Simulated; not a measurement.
## Two inputs for Li2O

Cell: a computed structure from the Materials Project (it need not be an observed phase).

```
CELL_PARAMETERS angstrom
5.04457 0.00000 0.00000
0.00000 3.08088 0.00000
0.00000 0.00000 5.81652
ATOMIC_POSITIONS crystal
Li 0.01155 0.25000 0.15932
Li 0.14114 0.25000 0.57979
Li 0.35886 0.75000 0.07979
Li 0.48845 0.75000 0.65932
Li 0.51155 0.25000 0.34068
Li 0.64114 0.25000 0.92021
Li 0.85886 0.75000 0.42021
Li 0.98845 0.75000 0.84068
O 0.24646 0.75000 0.39963
O 0.25354 0.25000 0.89963
O 0.74646 0.75000 0.10037
O 0.75354 0.25000 0.60037
```

Sites (sets of like atoms) are named by element and the number of their first atom in this list.

Reference run. Computed with an electronic-structure code: DFT, PBE, plane waves and PAW, scalar-relativistic, 420 eV cutoff, Γ-centred 4×7×4 k-points, Fermi–Dirac smearing 0.02 eV.

(1) The input is changed as follows: `hamiltonian.hubbard`: not typed → {sites: [{species: O, l: p, u_eff: 20.0}]}; `scf.max_iter`: not typed → 80. What happens to V_zz (10²¹ V/m²) and η?

Answers

(1) 

| site | atom | V_zz reference | η reference | V_zz changed | η changed |
| --- | --- | --- | --- | --- | --- |
| Li1 | 1 | 0.13 | 0.49 | 0.18 | 0.44 |
| Li2 | 2 | -0.094 | 0.07 | -0.14 | 0.06 |
| O | 9 | 0.40 | 0.52 | 0.22 | 0.62 |

The largest change of V_zz is on O, from 0.40 to 0.22. At these positions the changed run has forces up to 0.3 eV/Å, so its atoms aren't at their own equilibrium. Its pressure is -10 GPa, against 4 GPa in the reference run. SCF iterations: 6 and 8. The changed input holds an enormous U, so its numbers aren't properties of the crystal.

On the reference run: With these PAW files V_zz is typically within 2 to 3 % of all-electron values, but misses above 10 % occur on Li.

Of two timed runs behind this (inputs of 12 atoms), the shorter took 7.3 s of wall time and the longer 9.8 s, on one thread of Arm Neoverse V2. Launch command: `dft run input.yaml --threads 1 --pin off --max-ram 2560MiB --backend cpu --events-out ev --progress --plain --runs-dir out`. The hosts were shared, so the times are rough. The program was a development build.
